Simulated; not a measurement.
SnF₃: nudged elastic band, switching between two relaxed distorted structures

These are results of DFT PBE+D3(BJ), scalar-relativistic, plane waves, PAW, not measurements. Cutoff 420 eV, Γ-centred 6×6×6 k-points, Gaussian smearing of 0.05 eV. No spin polarisation.

1 inner image(s), climbing off, force tolerance 0.05 eV/Å, at most 60 iterations, fixed cell.

Time: 2.3 min on 2 threads of Arm Neoverse V2 (shared host), peak memory 1.3 GiB.

Command:
```bash
dft run input.yaml --threads 2 --pin off --max-ram 5120MiB --backend cpu --events-out ev --progress --plain --runs-dir out
```

Input:
```yaml
crystal:
  lattice:
    - [0.0, 4.3832362578, 4.3832362578]
    - [4.3832362578, 0.0, 4.3832362578]
    - [4.3832362578, 4.3832362578, 0.0]
  atoms:
    - { symbol: Sn, position: [0.0, 0.0, 0.0] }
    - { symbol: Sn, position: [0.5, 0.5, 0.5] }
    - { symbol: F, position: [0.6975065469, 0.3024934531, 0.2433308084] }
    - { symbol: F, position: [0.2433308084, 0.7566691916, 0.3024934531] }
    - { symbol: F, position: [0.3024934531, 0.6975065469, 0.7566691916] }
    - { symbol: F, position: [0.7566691916, 0.2433308084, 0.6975065469] }
    - { symbol: F, position: [0.2712576207, 0.2712576207, 0.7287423793] }
    - { symbol: F, position: [0.7287423793, 0.7287423793, 0.2712576207] }
basis:
  ecutwfc: 420
kpoints:
  mp_grid: { grid: [6, 6, 6] }
hamiltonian:
  xc: pbe
  dispersion: d3bj
scf:
  occupations: { method: gaussian, width: 0.05 }
output:
  forces: true
neb:
  images: 1
  f_tol: 0.05
  max_iterations: 60
  order_check: false
  final_atoms:
    - { symbol: Sn, position: [0.0, 0.0, 0.0] }
    - { symbol: Sn, position: [0.5, 0.5, 0.5] }
    - { symbol: F, position: [0.7566692565, 0.2433307435, 0.3024934593] }
    - { symbol: F, position: [0.3024934593, 0.6975065407, 0.2433307435] }
    - { symbol: F, position: [0.2433307435, 0.7566692565, 0.6975065407] }
    - { symbol: F, position: [0.6975065407, 0.3024934593, 0.7566692565] }
    - { symbol: F, position: [0.2712576526, 0.2712576526, 0.7287423474] }
    - { symbol: F, position: [0.7287423474, 0.7287423474, 0.2712576526] }
  climbing: false
```

Output (its end):
```
...
  backward barrier = 0.005949 eV
  lagrangian_above_aufbau_ev (what the smearing adds, to first order; not taken off the barriers): saddle image -0.000000 eV, end points -0.000000 and -0.000000 eV
  energies are F+E_penalty+E_count in eV, relative to image 0
  image s (Å)  Δ vs image 0  max|band force component| (eV/Å)
      0    0.0000      0.000000                                 —
  *   1    0.5192      0.005949                          1.041e-2
      2    1.0385      0.000000                                 —
  highest-image geometry (image 1):
  cell:  # Å, volume = 168.4281 Å³
    - [0.0, 4.3832362578, 4.3832362578]
    - [4.3832362578, 0.0, 4.3832362578]
    - [4.3832362578, 4.3832362578, 0.0]
  atoms:
    - { symbol: Sn, position: [-1.278285949645121e-8, 8.81987872795365e-11, 1.4593584214321442e-8] }
    - { symbol: Sn, position: [0.4999999959513661, 0.49999999971486675, 0.5000000060657817] }
    - { symbol: F, position: [0.7285004878009469, 0.271499516776247, 0.2714995457925852] }
    - { symbol: F, position: [0.27149955454576186, 0.7285004496465275, 0.2714995119574787] }
    - { symbol: F, position: [0.27149951667599814, 0.7285004868392546, 0.7285004483446192] }
    - { symbol: F, position: [0.7285004540549178, 0.27149954985215596, 0.7285004795241266] }
    - { symbol: F, position: [0.2713735776219691, 0.27137357420021135, 0.7286264209637743] }
    - { symbol: F, position: [0.7286264261318991, 0.7286264228825383, 0.2713735727580502] }
```

Self-consistency was reached.

Final band:

```
image s (Å)  ΔE (eV)
    0  0.000    0.000
    1  0.519    0.006
    2  1.038    0.000
```

Highest image over the start 0.006 eV, over the end 0.006 eV. The order of the saddle wasn't checked, and a path that keeps a symmetry can read too high. Without a climbing image the barrier can read too low.

By iteration:

| iteration | largest band force component (eV/Å) | highest image (eV) |
| --- | --- | --- |
| 1 | 0.219 | 0.011 |
| 2 | 0.063 | 0.007 |
| 3 | 0.010 | 0.006 |

Images of the last band (Å, true forces in eV/Å):

```xyz
8
Lattice="0.000 4.383 4.383 4.383 0.000 4.383 4.383 4.383 0.000" Properties=species:S:1:pos:R:3:forces:R:3 pbc="T T T" image=0 dE_eV=0.0000
Sn    0.000    0.000    0.000    0.000    0.000    0.000
Sn    4.383    4.383    4.383    0.000    0.000    0.000
F     2.392    4.124    4.383    0.000    0.001    0.000
F     4.643    2.392    4.383   -0.001    0.000    0.000
F     6.374    4.643    4.383    0.000   -0.001    0.000
F     4.124    6.374    4.383    0.001    0.000    0.000
F     4.383    4.383    2.378    0.000    0.000    0.000
F     4.383    4.383    6.388    0.000    0.000    0.000
8
Lattice="0.000 4.383 4.383 4.383 0.000 4.383 4.383 4.383 0.000" Properties=species:S:1:pos:R:3:forces:R:3 pbc="T T T" image=1 dE_eV=0.0059
Sn    0.000    0.000    0.000    0.000    0.000    0.000
Sn    4.383    4.383    4.383    0.000    0.000    0.000
F     2.380    4.383    4.383   -0.003    0.000    0.000
F     4.383    2.380    4.383    0.000   -0.003    0.000
F     6.386    4.383    4.383    0.003    0.000    0.000
F     4.383    6.386    4.383    0.000    0.003    0.000
F     4.383    4.383    2.379    0.000    0.000    0.010
F     4.383    4.383    6.387    0.000    0.000   -0.010
8
Lattice="0.000 4.383 4.383 4.383 0.000 4.383 4.383 4.383 0.000" Properties=species:S:1:pos:R:3:forces:R:3 pbc="T T T" image=2 dE_eV=0.0000
Sn    0.000    0.000    0.000    0.000    0.000    0.000
Sn    4.383    4.383    4.383    0.000    0.000    0.000
F     2.392    4.643    4.383    0.000   -0.001    0.000
F     4.124    2.392    4.383    0.001    0.000    0.000
F     6.374    4.124    4.383    0.000    0.001    0.000
F     4.643    6.374    4.383   -0.001    0.000    0.000
F     4.383    4.383    2.378    0.000    0.000    0.000
F     4.383    4.383    6.388    0.000    0.000    0.000
```